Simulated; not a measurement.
# SmMn2Ge2 (I4/mmm): settings compared, part 2 of 2

Earlier steps stand in the parts before.

### 4 Relaxation of cell and atoms, revPBE, collinear spin, ferromagnetic start

input.yaml

```yaml
crystal:
  lattice:
    - [-2.0669526445, 2.0669526445, 5.5406980549]
    - [2.0669526445, -2.0669526445, 5.5406980549]
    - [2.0669526445, 2.0669526445, -5.5406980549]
  atoms:
    - { symbol: Sm, position: [0.0, 0.0, 0.0], spin: 5.0 }
    - { symbol: Ge, position: [0.38647877, 0.38647877, 0.0] }
    - { symbol: Ge, position: [0.61352123, 0.61352123, 0.0] }
    - { symbol: Mn, position: [0.25, 0.75, 0.5], spin: 4.0 }
    - { symbol: Mn, position: [0.75, 0.25, 0.5], spin: 4.0 }
hamiltonian:
  xc: revpbe
  pseudopotentials: { kind: paw }
magnetization:
  spin_polarized: true
kpoints:
  mp_grid: { grid: [9, 9, 9] }
scf:
  occupations: { method: fermi_dirac, width: 0.05 }
output:
  forces: true
  stress: true
  write_density: true
  write_potential: true
  elf: true
  volumetric_format: npy
relax:
  f_tol: 0.01
  max_steps: 40
  cell: { stress_tol: 0.05 }
```

Potentials or basis: built-in PAW.

On the command line:

```
> dft run input.yaml --threads 2 --pin off --max-ram 5632MiB --backend cpu --events-out ev --progress --plain --runs-dir out
```

What it wrote:

```text
Warning: where an SCF of this run starts from atoms to list the orders of its open shells, Sm (site 0, from 0) starts with 5.22 μB on its 4f shell, in the place of the 5.00 μB that the deck gives it: an open f shell starts with all that it can hold by Hund's first rule. To start from spheres of the given moment, type scf.initial_density.shell_occupations: []
Warning: RAYON_NUM_THREADS=2 ignored (pool sized by the plan → 2); use --threads N
Engine: dft, x86_64-unknown-linux-gnu
Pseudopotentials: kind: paw
Pseudopotential: Sm, paw, valence charge 16, recommended cutoff 420 eV (normal), Sm.paw
Pseudopotential: Ge, paw, valence charge 14, recommended cutoff 420 eV (normal), Ge.paw
Pseudopotential: Mn, paw, valence charge 15, recommended cutoff 420 eV (normal), Mn.paw
Functional definition: revPBE
  parameter kappa = 1.245
  parameter beta = 0.06672455060314922
  exchange = pbe_x(kappa = kappa, mu = beta*pi^2/3)
  correlation = pbe_c(beta = beta)
Crystal: 5 atoms, lattice volume = 94.686 Å³
Basis set: ecut = 420 eV, 1823 PW (Γ), exchange–correlation on 90×90×90 points (8 copies of the dense FFT grid, shifted against one another)
Bands: 53, of which v1, the nominal top of the filled ones, is band 37 counted from 1 (36 counted from 0)
Symmetry: 16 space group operations
Space group: I4/mmm (ITA 139), of the structure as read, at distance tolerance 4.6e-5 Å
[... 254 lines left out ...]
  E_core_change = -0.418515  (= ΣΔE_core)
  E_smearing   = -0.087914  (= −TS)
  E_closure    = 0.000000  (closes the sum)
  Σ components = -24656.489791   (vs F -24656.489791, Δ=0.00e0)
--- Forces (eV/Å), atoms counted from 1 ---
  atom   1  Sm    -0.00000000     0.00000000    -0.00000000
  atom   2  Ge     0.00000000    -0.00000000     0.00023813
  atom   3  Ge    -0.00000000    -0.00000000    -0.00023813
  atom   4  Mn     0.00000000     0.00000000     0.00000000
  atom   5  Mn    -0.00000000     0.00000000     0.00000000
  max |Σ_I F_I| component: 5.20e-18 eV/Å
--- Stress (GPa, compression-positive) ---
        0.002421       0.000000      -0.000000
        0.000000       0.002421       0.000000
       -0.000000       0.000000       0.000949
  P = ⅓ Tr σ = 0.0019 GPa (0.019 kbar)
--- Band table (eV; the first three rows and the last of 150) ---
  k-point 0 ↑: bands = ["-64.1537", "-64.1352", "-32.9684", "-32.9684", "-32.8728", "-32.8728", "-32.8316", "-32.8098", "-26.2064", "-10.4875", "-10.4612", "-10.4612", "-10.4249", "-10.4249", "-10.4052", "-10.4043", "-10.3953", "-10.3952", "-10.3876", "-5.7591", "-5.7141", "-5.7141", "2.9688", "6.0248", "8.5453", "11.6340", "11.6340", "12.0395", "12.3523", "12.4974", "12.4974", "12.9578", "13.0519", "13.0519", "13.4671", "13.4804", "13.5486", "13.5486", "13.6011", "13.8888", "14.4095", "14.7137", "14.7137", "15.4766", "15.5431", "16.9671", "16.9671", "17.2296", "17.4233", "18.4808", "19.4717", "19.4717", "19.8319"]
  k-point 1 ↑: bands = ["-64.1526", "-64.1363", "-32.9698", "-32.9562", "-32.8854", "-32.8717", "-32.8303", "-32.8110", "-26.2041", "-10.4872", "-10.4616", "-10.4611", "-10.4254", "-10.4249", "-10.4045", "-10.4032", "-10.3961", "-10.3945", "-10.3881", "-5.7515", "-5.7476", "-5.7369", "3.1860", "5.9935", "8.7697", "11.0974", "11.5615", "11.8187", "12.0741", "12.4622", "12.6645", "13.0302", "13.0567", "13.1000", "13.3863", "13.4886", "13.5128", "13.6554", "13.8615", "14.0224", "14.3782", "14.5347", "14.7323", "15.3988", "15.5271", "15.5825", "17.2585", "17.5574", "18.0392", "18.4839", "19.3656", "19.8312", "19.9775"]
  k-point 2 ↑: bands = ["-64.1498", "-64.1390", "-32.9735", "-32.9253", "-32.9175", "-32.8690", "-32.8269", "-32.8141", "-26.1985", "-10.4865", "-10.4624", "-10.4620", "-10.4268", "-10.4246", "-10.4028", "-10.4006", "-10.3973", "-10.3931", "-10.3895", "-5.8194", "-5.7945", "-5.7319", "3.7114", "5.9629", "9.1439", "10.4225", "10.7829", "11.4763", "12.1095", "12.6168", "12.8679", "13.0085", "13.0700", "13.1429", "13.3682", "13.4603", "13.5012", "13.8102", "13.9418", "14.0721", "14.1929", "14.3544", "14.6982", "14.9592", "15.1075", "15.7112", "17.8825", "17.9003", "17.9036", "18.4175", "18.7849", "19.3592", "19.9546"]
  k-point 74 ↓: bands = ["-66.7503", "-66.7345", "-35.5281", "-35.5103", "-35.4499", "-35.4497", "-35.3701", "-35.3699", "-23.6163", "-10.4730", "-10.4477", "-10.4475", "-10.4096", "-10.4093", "-10.3900", "-10.3817", "-10.3768", "-10.3671", "-10.3651", "-3.8596", "-3.7862", "-3.7385", "4.1383", "4.4138", "9.3245", "10.3536", "10.4561", "10.8257", "11.1121", "11.3481", "11.6375", "11.9415", "12.5460", "12.8647", "13.1600", "13.6800", "14.0244", "15.1205", "15.2350", "16.1538", "16.5248", "16.8681", "16.9258", "17.0536", "17.1401", "17.3918", "17.4419", "17.5106", "17.9503", "17.9663", "18.6747", "19.4649", "19.8563"]
--- Relaxed structure (6 steps of the walk, 6 accepted, 1 SCFs on fresh bases) ---
  F+E_penalty+E_count = -24656.48979127 eV   max|allowed force component| = 2.381e-4 eV/Å   (the final SCF, on the basis selected at the relaxed cell)
  cell:  # Å, volume = 90.8653 Å³
    - [-2.0185285133017685, 2.0185285133017685, 5.575303240797412]
    - [2.0185285133017685, -2.0185285133017685, 5.575303240797412]
    - [2.0185285133017685, 2.0185285133017685, -5.575303240797412]
  atoms:
    - { symbol: Sm, position: [-1.2523501254089645e-19, -1.252350125408965e-19, 3.1301737483641975e-36] }
    - { symbol: Ge, position: [0.37667114556351283, 0.37667114556351283, -3.381810843263096e-33] }
    - { symbol: Ge, position: [0.6233288544364871, 0.6233288544364871, -2.669290447917353e-33] }
    - { symbol: Mn, position: [0.25000000000000006, 0.7499999999999999, 0.49999999999999994] }
    - { symbol: Mn, position: [0.7499999999999999, 0.25000000000000006, 0.49999999999999994] }
```

v_z.tsv:

```text
# z_ang	v_es[eV]	v_tot_up[eV]	v_tot_dn[eV]
# format = dft-planar-average/11
# xc	revpbe
# density_cutoff_ev	1680
# datasets	Sm=:simpson_from_first_knot:soft:shift=272751	Ge=:simpson_from_first_knot:soft:shift=525499	Mn=:simpson_from_first_knot:soft:shift=399960
# lattice	-2.018528513	2.018528513	5.575303241
# lattice	2.018528513	-2.018528513	5.575303241
# lattice	2.018528513	2.018528513	-5.575303241
# sites	5
# site	62	-0.000000000	0.000000000	-0.000000000
# site	32	-0.000000000	0.000000000	4.200111717
# site	32	-0.000000000	0.000000000	6.950494764
# site	25	2.018528513	0.000000000	2.787651620
# site	25	0.000000000	2.018528513	2.787651620
0.000000	3.743296e0	-8.475810e0	-8.009271e0
0.139192	3.802467e0	-8.404684e0	-7.938526e0
0.278383	3.976396e0	-8.192540e0	-7.728769e0
0.417575	4.254309e0	-7.844392e0	-7.388347e0
0.556766	4.619843e0	-7.370381e0	-6.931824e0
0.695958	5.053211e0	-6.786720e0	-6.379715e0
[... 37 lines left out ...]
5.985236	3.976396e0	-8.192540e0	-7.728769e0
6.124427	3.802467e0	-8.404684e0	-7.938526e0
```

Run time: 5.8 min. Hardware: 2 threads of Intel Xeon Platinum 8175M at 2.50GHz (Skylake/Cascade Lake), shared host; peak memory 1.1 GiB.

What came out:

```yaml
Free_energy: -24656.4898 eV
Relaxed_volume: 18.17 Å³/atom
Relaxed_cell: a = 6.264 Å, b = 6.264 Å, c = 6.264 Å, α = 142.40°, β = 142.40°, γ = 54.23°
Space_group_after_relaxing_to_0.05_Å: I4/mmm (No. 139)
Energy_gained_by_relaxing: 40.6 meV/atom
Ionic_steps: 7
Pressure_after_relaxing: 0.0 GPa
Band_gap_on_the_k_mesh: none (metal or under the smearing width)
Net_moment: 1.30 μB per cell
Absolute_moment: 11.21 μB per cell
Site_moments: Sm +5.62; Ge +0.08; Mn -2.34 μB
```

Step by step:
| step | energy change (eV) | largest force (eV/Å) | volume (Å³) |
| --- | --- | --- | --- |
| 1 | 0.0000 | 1.2112 | 94.69 |
| 2 | -0.1665 | 0.6192 | 91.05 |
| 3 | -0.1997 | 0.1669 | 91.10 |
| 4 | -0.2043 | 0.0124 | 90.77 |
| 5 | -0.2043 | 0.0040 | 90.91 |
| 6 | -0.2043 | 0.0002 | 90.87 |
| 7 | -0.2029 | 0.0002 | 90.87 |

Final structure:
```
Sm Ge Mn
1.0
    -2.01853    2.01853    5.57530
     2.01853   -2.01853    5.57530
     2.01853    2.01853   -5.57530
Sm Ge Mn
1 2 2
Direct
  0.00000 0.00000 0.00000
  0.37667 0.37667 0.00000
  0.62333 0.62333 0.00000
  0.25000 0.75000 0.50000
  0.75000 0.25000 0.50000
```

Caveat: the magnetic or orbital state may not be the lowest; the plane-wave basis is chosen anew once the cell has moved, so the energies of steps on either side of that aren't comparable; spin-orbit coupling is left out, which moves the levels of the heavy elements; without U or exact exchange the f levels are misplaced, which can close gaps and shift moments and volumes; the PAW data sets come from PBE, with cores solved anew for the run's functional, which leaves a small shift of forces and pressure; the starting moments weren't kept. The state reached can hang on the start; a lower one may exist.
